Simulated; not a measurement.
A run of the program:

The input input.yaml:

```yaml
crystal:
  lattice:
    - [2.0284, 1.171097286, 6.924]
    - [-2.0284, 1.171097286, 6.924]
    - [0.0, -2.342194572, 6.924]
  atoms:
    - { symbol: Yb, position: [0.5, 0.5, 0.5], spin: 1.0, spin_axis: [0.0, 0.0, 1.0] }
    - { symbol: Se, position: [0.75762, 0.75762, 0.75762] }
    - { symbol: Se, position: [0.24238, 0.24238, 0.24238] }
    - { symbol: Na, position: [0.0, 0.0, 0.0] }
hamiltonian:
  xc: pbesol
  pseudopotentials: { kind: paw_fr }
magnetization:
  noncollinear: true
  spin_orbit: true
kpoints:
  mp_grid: { grid: [6, 6, 6] }
  band_path:
    path:
      - [[0.0, 0.0, 0.0], [0.5, 0.0, 0.0], [0.5, 0.1857379787, -0.1857379787]]
      - [[0.8142620213, 0.5, 0.1857379787], [0.5, 0.5, 0.5], [0.0, 0.0, 0.0], [0.3428689893, 0.0, -0.3428689893]]
      - [[0.6571310107, 0.3428689893, 0.0], [0.5, 0.5, 0.0], [0.6571310107, 0.6571310107, 0.1857379787], [0.5, 0.5, 0.5]]
      - [[0.5, 0.0, 0.0], [0.8142620213, 0.3428689893, 0.3428689893]]
    npoints: 14
scf:
  occupations: { method: fermi_dirac, width: 0.05 }
  n_extra_bands: 10
output:
  forces: true
  stress: true
  eigenvalues: true
  fatbands: true
```

Potentials or basis: built-in PAW.

Launch:

```console
$ dft run input.yaml --threads 2 --pin off --max-ram 5632MiB --backend cpu --events-out ev --progress --plain --runs-dir out
```

Hardware: 2 threads of Intel(R) Xeon(R) Platinum 8488C (Sapphire Rapids) (shared host).

Task: How long does it take, and how much memory?

Result: It took 2.5 min on 2 threads of Intel(R) Xeon(R) Platinum 8488C (Sapphire Rapids), on a shared host, peak memory 1.3 GiB. Counts: scf iterations 38, plane waves 1943, k points 32, bands 75.
